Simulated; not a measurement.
## Calculated ¹²¹Sb NMR of the central transition for AlZn2SbH12O12

Cell: a computed structure from the Materials Project (it need not be an observed phase), atoms as given.

```yaml
crystal:
  lattice:
    - [5.45499, 0.00000, 0.00000]
    - [-2.72750, 4.72416, 0.00000]
    - [0.00000, 0.00000, 9.90131]
  atoms:
    - { symbol: Al, position: [0.00000, 0.00000, 0.00000] }
    - { symbol: Zn, position: [0.66667, 0.33333, 0.99396] }
    - { symbol: Zn, position: [0.33333, 0.66667, 0.00605] }
    - { symbol: Sb, position: [0.00000, 0.00000, 0.50000] }
    - { symbol: H, position: [0.54117, 0.87109, 0.61138] }
    - { symbol: H, position: [0.45883, 0.12890, 0.38862] }
    - { symbol: H, position: [0.32993, 0.45883, 0.61138] }
    - { symbol: H, position: [0.67007, 0.54117, 0.38862] }
    - { symbol: H, position: [0.12890, 0.67007, 0.61138] }
    - { symbol: H, position: [0.87109, 0.32993, 0.38862] }
    - { symbol: H, position: [0.69160, 0.71468, 0.80030] }
    - { symbol: H, position: [0.30840, 0.28532, 0.19970] }
    - { symbol: H, position: [0.02308, 0.30840, 0.80030] }
    - { symbol: H, position: [0.97692, 0.69160, 0.19970] }
    - { symbol: H, position: [0.28532, 0.97692, 0.80030] }
    - { symbol: H, position: [0.71468, 0.02308, 0.19970] }
    - { symbol: O, position: [0.69535, 0.69758, 0.89906] }
    - { symbol: O, position: [0.30465, 0.30242, 0.10094] }
    - { symbol: O, position: [0.00223, 0.30465, 0.89906] }
    - { symbol: O, position: [0.99777, 0.69535, 0.10094] }
    - { symbol: O, position: [0.30242, 0.99777, 0.89906] }
    - { symbol: O, position: [0.69758, 0.00223, 0.10094] }
    - { symbol: O, position: [0.65989, 0.78072, 0.61890] }
    - { symbol: O, position: [0.34011, 0.21928, 0.38110] }
    - { symbol: O, position: [0.12083, 0.34011, 0.61890] }
    - { symbol: O, position: [0.87917, 0.65989, 0.38110] }
    - { symbol: O, position: [0.21928, 0.87917, 0.61890] }
    - { symbol: O, position: [0.78072, 0.12083, 0.38110] }
```

Atom numbers follow the list; atoms alike are taken as one site, whose name carries the number of the first.

The numbers come from a DFT calculation (PBE, plane waves and PAW, scalar-relativistic, 420 eV cutoff, Γ-centred 5×5×2 k-points, Fermi–Dirac smearing 0.02 eV).

¹²¹Sb has I = 5/2 and Q = -543.0 mb (Pyykkö 2018); at 21.1 T its Larmor frequency is ν₀ = 216.4 MHz (from the bare nuclear moment; shielding lowers the observed one by a per cent or two). Only the quadrupole interaction is simulated: positions count from each site's isotropic chemical shift, and J coupling is left out, as are shift anisotropy and dipolar coupling, which fast spinning averages.

Q: Simulate the second-order pattern (fast magic-angle spinning, Gaussian broadening 0.02 kHz) of site Sb (6 O at 2.01 Å).

A: The calculation gives C_Q = -2.71 MHz and η = 0.00, so ν_Q = 0.406 MHz and the centre of gravity lies at -0.940 ppm (-0.203 kHz).

```csv
offset (kHz),height
-0.5263,0
-0.5056,4
-0.4848,6
-0.4640,6
-0.4433,6
-0.4225,6
-0.4017,7
-0.3810,7
-0.3602,7
-0.3394,12
-0.3187,74
-0.2979,75
-0.2771,53
-0.2564,47
-0.2356,44
-0.2148,43
-0.1941,43
-0.1733,44
-0.1525,47
-0.1318,53
-0.1110,64
-0.0902,100
-0.0695,80
-0.0487,3
```

An axis of threefold or higher order runs through Sb, so V_zz lies along it and η is zero.

Without spin–orbit coupling (the program notes it for Sb) the gradients can shift by some per cent, and by up to a factor of two, as the program warns. With these PAW files V_zz is typically within 2 to 3 % of all-electron values, but misses above 10 % occur on Sb.

The run behind this (28 atoms in its input) took 37 s (wall time) on one thread of Intel Xeon Platinum 8259CL (Skylake/Cascade Lake). The command was `dft run input.yaml --threads 1 --pin off --max-ram 2560MiB --backend cpu --events-out ev --progress --plain --runs-dir out`. The host was shared, and the program was a development build.
